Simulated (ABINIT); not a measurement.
The system is Th.

```xyz
1
Lattice="-2.0550 2.0550 2.0550 2.0550 -2.0550 2.0550 2.0550 2.0550 -2.0550" Properties=species:S:1:pos:R:3 pbc="T T T"
Th    0.0000    0.0000    0.0000
```

This isn't the form of Th at room conditions, which is fcc.

| Property | Result |
| --- | --- |
| Program | ABINIT 10.8.3 (patched build) |
| Task | single point |
| Functional | PBE |
| Potentials or basis | PseudoDojo NC SR PBE v0.4.1 standard with unnamed-code NC actinides |
| Cutoff | 952 eV |
| k mesh | 9 × 9 × 9 |
| Occupations | fermi-dirac, width 0.05 eV |
| Spin | no spin polarisation |

On this cell: pressure -3.4 GPa; band gap on the k mesh none (metal or under the smearing width).

The same run follows on a disturbed copy (cell strained at random at fixed volume):

```
Th
1.0
    -2.12731    1.99223    2.09687
     2.06581   -1.98663    2.02975
     2.14493    2.00424   -2.09126
Th
1
Direct
  0.00866 0.00143 0.01194
```

Question: What changes?

Answer: The energy (extrapolated to zero smearing) moves by -4.9 meV/atom; pressure -3.4 GPa; band gap on the k mesh none (metal or under the smearing width).

Stress tensor (GPa, compression positive):
```
-2.49 -0.17  0.64
-0.17 -4.58 -0.05
 0.64 -0.05 -3.02
```

The energy falls, though the first cell shows no forces: that form is unstable against this distortion, unless noise or another electronic state is at work.

Caveats: spin-orbit coupling is left out, which moves the levels of the heavy elements.

Run times: of two timed runs behind this (PBE single point), the shorter took 72 s of wall time and the longer 17 min, on one thread of Arm Neoverse V2. Launch command: `abinit run.abi > log 2>&1`. The hosts were shared, so the times are rough.
